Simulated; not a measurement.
Space group P6/mmm (No. 191). a = 3.022 Å, b = 3.022 Å, c = 4.057 Å, α = 90.00°, β = 90.00°, γ = 120.00°
| atom | site | symmetry | x | y | z |
| --- | --- | --- | --- | --- | --- |
| Ag | 1a | 6/mmm | 0.0000 | 0.0000 | 0.0000 |
| B | 2d | -6m2 | 0.3333 | 0.6667 | 0.5000 |

Equation of state of this AgB2 structure (not necessarily the ground state), with shape and atoms relaxed at each volume where symmetry leaves them free. It has no gap at any of these volumes. The calculation used an electronic-structure code, DFT PBE, scalar-relativistic, plane waves, PAW.

Plane waves to 420 eV, a k mesh through Γ of 18×18×10 on the computed 3-atom cell and Gaussian smearing (0.10 eV); no spin polarisation.

| V (Å³/atom) | E − E(largest V) (meV/atom) | P (GPa) |
| --- | --- | --- |
| 9.415 | 46.74 | 24.16 |
| 9.736 | 6.31 | 16.47 |
| 10.057 | -19.96 | 10.01 |
| 10.378 | -34.35 | 4.57 |
| 10.699 | -38.75 | -0.01 |
| 11.020 | -34.75 | -3.84 |
| 11.341 | -23.70 | -7.05 |
| 11.769 | 0.00 | -10.50 |

**Question.** Fit a third-order Birch–Murnaghan equation to E(V).

**Answer.** V0 = 10.70 Å³/atom, B0 = 139 GPa, B0' = 4.8.

Wall times with 3 atoms in the input, where recorded: PBE cell relaxation, 48 s; PBE fixed-volume relaxation (7 runs), 61 to 72 s each. They ran on one thread of Intel Xeon at 2.5 GHz (Skylake/Cascade Lake). Each time covers all that its run computed. The hosts were shared with other jobs. The program was a development build.
